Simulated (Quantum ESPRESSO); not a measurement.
# CuPd (R-3m) in Quantum ESPRESSO: convergence with wavefunction cutoff

Aim: find how far wavefunction cutoff must go before the results for CuPd settle, at PBEsol. This setting moves, with any that are tied to it; all else stays.

Program: Quantum ESPRESSO 7.5. These are calculated values, not measurements. Logs are shortened: lines on timing, memory, paths and dates and some standing lists are left out, and cuts for length are marked.

**1. Starting point**

It takes space group R-3m (No. 166, trigonal). The conventional cell has a = 2.709 Å, b = 2.709 Å, c = 12.657 Å, α = 90.00°, β = 90.00°, γ = 120.00°. Around Pd (site symmetry -3m) lie 6 Cu at 2.63 Å and 6 Pd at 2.71 Å. Cu (site symmetry -3m) is surrounded by 6 Pd at 2.63 Å and 6 Cu at 2.71 Å.

The cell comes from a database or a generator and needn't be the stable form of this composition.

**2. With wavefunction cutoff 22 Ry**

pw.in

```
&CONTROL
  calculation = 'scf'
  prefix = 'pwscf'
  outdir = './tmp'
  pseudo_dir = './pseudo'
  tprnfor = .true.
  tstress = .true.
  disk_io = 'nowf'
/
&SYSTEM
  ibrav = 0
  nat = 2
  ntyp = 2
  ecutwfc = 22
  ecutrho = 448
  nbnd = 25
  occupations = 'smearing'
  smearing = 'gaussian'
  degauss = 0.00734986
/
&ELECTRONS
  conv_thr = 4d-10
  electron_maxstep = 120
  mixing_beta = 0.5
/
ATOMIC_SPECIES
Pd   106.4200 pd_pbesol_v1.4.uspp.F.UPF
Cu    63.5460 cu_pbesol_v1.2.uspp.F.UPF
CELL_PARAMETERS angstrom
   1.3545766024    0.7820651660    4.2189548006
  -1.3545766024    0.7820651660    4.2189548006
   0.0000000000   -1.5641303321    4.2189548006
ATOMIC_POSITIONS crystal
Pd     0.5000000000    0.5000000000    0.5000000000
Cu     0.0000000000    0.0000000000    0.0000000000
K_POINTS automatic
11 11 11 0 0 0
```

Potentials or basis: GBRV 1.5 PBEsol.

The run is started by

```console
> OMP_NUM_THREADS=1 pw.x -in pw.in > pw.out
```

Run time: 33 s. Hardware: 1 thread of Arm Neoverse V2, shared host; peak memory 0.15 GiB.

What came out:

```
Free energy            : -8162.8222 eV
Pressure               : -936.3 GPa
Band gap on the k mesh : none (metal or under the smearing width)
```

**3. With wavefunction cutoff 28 Ry**

pw.in, as its differences from that of step 2:

```diff
@@ -13,3 +13,3 @@
   ntyp = 2
-  ecutwfc = 22
+  ecutwfc = 28
   ecutrho = 448
```

Potentials or basis: GBRV 1.5 PBEsol.

The run is started by

```console
> OMP_NUM_THREADS=1 pw.x -in pw.in > pw.out
```

It took 61 s on 1 thread of Arm Neoverse V2, shared host; peak memory 0.16 GiB.

Results:

```
Free energy            : -8189.7047 eV
Pressure               : -148.8 GPa
Band gap on the k mesh : none (metal or under the smearing width)
```

**4. With wavefunction cutoff 34 Ry**

pw.in, as its differences from that of step 3:

```diff
@@ -13,3 +13,3 @@
   ntyp = 2
-  ecutwfc = 28
+  ecutwfc = 34
   ecutrho = 448
```

The run is started by

```console
> OMP_NUM_THREADS=1 pw.x -in pw.in > pw.out
```

Wall time 57 s (1 thread of Arm Neoverse V2, shared host); peak memory 0.17 GiB.

What came out:

| Property | Result |
| --- | --- |
| Free energy | -8192.6945 eV |
| Pressure | -16.6 GPa |
| Band gap on the k mesh | none (metal or under the smearing width) |

**5. With wavefunction cutoff 39 Ry**

pw.in, as its differences from that of step 4:

```diff
@@ -13,3 +13,3 @@
   ntyp = 2
-  ecutwfc = 34
+  ecutwfc = 39
   ecutrho = 448
```

The run is started by

```console
> OMP_NUM_THREADS=1 pw.x -in pw.in > pw.out
```

It took 99 s on 1 thread of Arm Neoverse V2, shared host; peak memory 0.18 GiB.

What came out:

```
Free energy            : -8192.8508 eV
Pressure               : -3.8 GPa
Band gap on the k mesh : none (metal or under the smearing width)
```

**6. With wavefunction cutoff 45 Ry**

pw.in, as its differences from that of step 5:

```diff
@@ -13,3 +13,3 @@
   ntyp = 2
-  ecutwfc = 39
+  ecutwfc = 45
   ecutrho = 448
```

Potentials or basis: GBRV 1.5 PBEsol.

The run is started by

```console
> OMP_NUM_THREADS=1 pw.x -in pw.in > pw.out
```

Wall time 2.1 min (1 thread of Arm Neoverse V2, shared host); peak memory 0.19 GiB.

It converged, with:

```yaml
Free_energy: -8192.8621 eV
Pressure: -4.1 GPa
Band_gap_on_the_k_mesh: none (metal or under the smearing width)
```

**7. With wavefunction cutoff 50 Ry**

pw.in, as its differences from that of step 6:

```diff
@@ -13,3 +13,3 @@
   ntyp = 2
-  ecutwfc = 45
+  ecutwfc = 50
   ecutrho = 448
```

The run is started by

```console
> OMP_NUM_THREADS=1 pw.x -in pw.in > pw.out
```

Run time: 2.2 min. Hardware: 1 thread of Arm Neoverse V2, shared host; peak memory 0.2 GiB.

It converged, with:

```
Free energy            : -8192.8837 eV
Pressure               : -4.1 GPa
Band gap on the k mesh : none (metal or under the smearing width)
```

**8. With wavefunction cutoff 56 Ry**

pw.in, as its differences from that of step 7:

```diff
@@ -13,3 +13,3 @@
   ntyp = 2
-  ecutwfc = 50
+  ecutwfc = 56
   ecutrho = 448
```

The run is started by

```console
> OMP_NUM_THREADS=1 pw.x -in pw.in > pw.out
```

It took 3.3 min on 1 thread of Arm Neoverse V2, shared host; peak memory 0.21 GiB.

It converged, with:

```yaml
Free_energy: -8192.8979 eV
Pressure: -3.6 GPa
Band_gap_on_the_k_mesh: none (metal or under the smearing width)
```

**9. With wavefunction cutoff 67 Ry**

pw.in, as its differences from that of step 8:

```diff
@@ -13,4 +13,4 @@
   ntyp = 2
-  ecutwfc = 56
-  ecutrho = 448
+  ecutwfc = 67
+  ecutrho = 536
   nbnd = 25
```

Potentials or basis: GBRV 1.5 PBEsol.

The run is started by

```console
> OMP_NUM_THREADS=1 pw.x -in pw.in > pw.out
```

Run time: 3.6 min. Hardware: 1 thread of Arm Neoverse V2, shared host; peak memory 0.26 GiB.

The run converged. Its results:

```
Free energy            : -8192.9052 eV
Pressure               : -3.6 GPa
Band gap on the k mesh : none (metal or under the smearing width)
```

**10. With wavefunction cutoff 84 Ry**

pw.in, as its differences from that of step 9:

```diff
@@ -13,4 +13,4 @@
   ntyp = 2
-  ecutwfc = 67
-  ecutrho = 536
+  ecutwfc = 84
+  ecutrho = 672
   nbnd = 25
```

Potentials or basis: GBRV 1.5 PBEsol.

The run is started by

```console
> OMP_NUM_THREADS=1 pw.x -in pw.in > pw.out
```

pw.out:

```text
This program is part of the open-source Quantum ESPRESSO suite
     for quantum simulation of materials; please cite
[... 9 lines left out ...]
     --------------------
     sticks:   dense  smooth     PW     G-vecs:    dense   smooth      PW
     Sum        2223    1105    363                53201    18821    3531

     Using Slab Decomposition

     bravais-lattice index     =            0
     lattice parameter (alat)  =       8.5029  a.u.
     unit-cell volume          =     180.9669 (a.u.)^3
     number of atoms/cell      =            2
     number of atomic types    =            2
     number of electrons       =        35.00
     number of Kohn-Sham states=           25
     kinetic-energy cutoff     =      84.0000  Ry
     charge density cutoff     =     672.0000  Ry
     scf convergence threshold =      4.0E-10
     mixing beta               =       0.5000
     number of iterations used =            8  plain     mixing
     Exchange-correlation= SLA  PW   PSX  PSC
                           (   1   4  10   8   0   0   0)

     celldm(1)=   8.502945  celldm(2)=   0.000000  celldm(3)=   0.000000
     celldm(4)=   0.000000  celldm(5)=   0.000000  celldm(6)=   0.000000

     crystal axes: (cart. coord. in units of alat)
               a(1) = (   0.301046   0.173809   0.937636 )
               a(2) = (  -0.301046   0.173809   0.937636 )
               a(3) = (   0.000000  -0.347618   0.937636 )

     reciprocal axes: (cart. coord. in units 2 pi/alat)
               b(1) = (  1.660875  0.958907  0.355504 )
               b(2) = ( -1.660875  0.958907  0.355504 )
               b(3) = (  0.000000 -1.917813  0.355504 )

     PseudoPot. # 1 for Pd read from file:
     pd_pbesol_v1.4.uspp.F.UPF
     Pseudo is Ultrasoft + core correction, Zval = 16.0
     Generated by new atomic code, or converted to UPF format
     Using radial grid of  887 points,  6 beta functions with:
                l(1) =   0
                l(2) =   0
                l(3) =   1
                l(4) =   1
                l(5) =   2
                l(6) =   2
     Q(r) pseudized with  8 coefficients,  rinner =    1.130   1.130   1.130
                                                       1.130   1.130

     PseudoPot. # 2 for Cu read from file:
     cu_pbesol_v1.2.uspp.F.UPF
     Pseudo is Ultrasoft + core correction, Zval = 19.0
     Generated by new atomic code, or converted to UPF format
     Using radial grid of  867 points,  6 beta functions with:
                l(1) =   0
                l(2) =   0
                l(3) =   1
                l(4) =   1
                l(5) =   2
                l(6) =   2
     Q(r) pseudized with  8 coefficients,  rinner =    1.150   1.150   1.150
                                                       1.150   1.150

     atomic species   valence    mass     pseudopotential
     Pd               16.00   106.42000     Pd( 1.00)
     Cu               19.00    63.54600     Cu( 1.00)

     12 Sym. Ops., with inversion, found

   Cartesian axes

     site n.     atom                  positions (alat units)
         1        Pd     tau(   1) = (   0.0000000  -0.0000000   1.4064543  )
         2        Cu     tau(   2) = (   0.0000000   0.0000000   0.0000000  )

     number of k points=   146  Gaussian smearing, width (Ry)=  0.0073

     Number of k-points >= 100: set verbosity='high' to print them.

     Dense  grid:    53201 G-vectors     FFT dimensions: (  72,  72,  72)

     Smooth grid:    18821 G-vectors     FFT dimensions: (  50,  50,  50)

     Initial potential from superposition of free atoms

     starting charge      33.5000, renormalised to      35.0000

     negative rho (up, down):  7.733E-02 0.000E+00
     Starting wfcs are   25 randomized atomic wfcs

     Self-consistent Calculation

     iteration #  1     ecut=    84.00 Ry     beta= 0.50
     Davidson diagonalization with overlap
     ethr =  1.00E-02,  avg # of iterations =  5.5

     negative rho (up, down):  7.533E-02 0.000E+00

     total energy              =    -599.64359132 Ry
     estimated scf accuracy    <       5.72792817 Ry

     iteration #  2     ecut=    84.00 Ry     beta= 0.50
     Davidson diagonalization with overlap
     ethr =  1.00E-02,  avg # of iterations =  2.0
[... 96 lines left out ...]
     iteration # 13     ecut=    84.00 Ry     beta= 0.50
     Davidson diagonalization with overlap
     ethr =  2.97E-11,  avg # of iterations =  1.9

     negative rho (up, down):  7.741E-02 0.000E+00

     End of self-consistent calculation

     Number of k-points >= 100: set verbosity='high' to print the bands.

     the Fermi energy is    17.0348 ev

!    total energy              =    -602.16893559 Ry
     estimated scf accuracy    <          1.9E-10 Ry
     smearing contrib. (-TS)   =      -0.00025704 Ry
     internal energy E=F+TS    =    -602.16867855 Ry

     The total energy is F=E-TS. E is the sum of the following terms:
     one-electron contribution =    -325.42730202 Ry
     hartree contribution      =     187.96009356 Ry
     xc contribution           =     -69.55983632 Ry
     ewald contribution        =    -395.14163376 Ry

     convergence has been achieved in  13 iterations

     negative rho (up, down):  7.741E-02 0.000E+00

     Forces acting on atoms (cartesian axes, Ry/au):

     atom    1 type  1   force =     0.00000000   -0.00000000   -0.00000000
     atom    2 type  2   force =     0.00000000    0.00000000    0.00000000

     Total force =     0.000000     Total SCF correction =     0.000000

     Computing stress (Cartesian axis) and pressure

     negative rho (up, down):  7.741E-02 0.000E+00
          total   stress  (Ry/bohr**3)                   (kbar)     P=      -35.81
  -0.00026369  -0.00000000   0.00000000          -38.79       -0.00        0.00
   0.00000000  -0.00026369  -0.00000000            0.00      -38.79       -0.00
   0.00000000  -0.00000000  -0.00020292            0.00       -0.00      -29.85

=------------------------------------------------------------------------------=
   JOB DONE.
=------------------------------------------------------------------------------=
```

Wall time 5.2 min (1 thread of Arm Neoverse V2, shared host); peak memory 0.36 GiB.

Results:

| Item | Value |
| --- | --- |
| Free energy | -8192.9257 eV |
| Pressure | -3.6 GPa |
| Band gap on the k mesh | none (metal or under the smearing width) |

**11. The series at a glance**

| wavefunction cutoff | energy less the tightest run, at zero smearing (meV/atom) | pressure (GPa) | SCF cycles | CPU time (s) | peak memory (GiB) |
| --- | --- | --- | --- | --- | --- |
| 22 Ry | 15052.06 | -936.32 | 12 | 33 | 0.15 |
| 28 Ry | 1610.50 | -148.83 | 13 | 61 | 0.16 |
| 34 Ry | 115.65 | -16.58 | 14 | 57 | 0.17 |
| 39 Ry | 37.49 | -3.75 | 13 | 99 | 0.18 |
| 45 Ry | 31.82 | -4.06 | 13 | 120 | 0.19 |
| 50 Ry | 21.04 | -4.11 | 13 | 130 | 0.2 |
| 56 Ry | 13.92 | -3.59 | 13 | 200 | 0.21 |
| 67 Ry | 10.26 | -3.63 | 13 | 210 | 0.26 |
| 84 Ry | 0.00 | -3.58 | 13 | 310 | 0.36 |

Against the tightest run, the pressure stays within 0.1 GPa from 56 Ry on. Not settled before the last step: the energy (to 1 meV/atom). The tightest run that finished is the yardstick and may itself not be fully converged.
